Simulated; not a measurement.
**BN: the effect of functional**

BN:

```
N B
1.0
     2.53680    0.00000    0.00000
    -1.26840    2.19693    0.00000
     0.00000    0.00000    4.19849
N B
2 2
Cartesian
  0.0000 1.4646 0.5260
  1.2684 0.7323 2.6252
  0.0000 1.4646 2.0981
  1.2684 0.7323 4.1973
```

Measurements of this composition are mostly on another form, of space group No. 194.

The cell isn't the ideal one: volume scaled by 0.98.

Alike in all runs:

- Program: an electronic-structure code
- Task: single point
- Potentials or basis: all-electron LAPW, scalar-relativistic
- Basis error allowed: 0.002 eV/atom
- k mesh: 12 × 12 × 6
- Occupations: fermi-dirac, width 0.05 eV
- Spin: no spin polarisation

```csv
functional,cutoff,gap on the mesh (eV),pressure (GPa)
LDA,417 eV (chosen from the basis error),4.95,-6.2
PBEsol,415 eV (chosen from the basis error),4.94,1.8
r2SCAN,414 eV (chosen from the basis error),?,?
```

Task: What does the run with functional r2SCAN give?

Result: gap on the mesh 5.71 eV; pressure 3.2 GPa.

A k mesh can miss the band edges.

Wall-clock times with 4 atoms in the input: PBEsol single point, 13 s; LDA single point, 13 s; r2SCAN single point, 13 s. They ran on 2 threads of Arm Neoverse V1. This isn't a like-for-like benchmark. The hosts were shared, so the times are rough. The program was a development build.
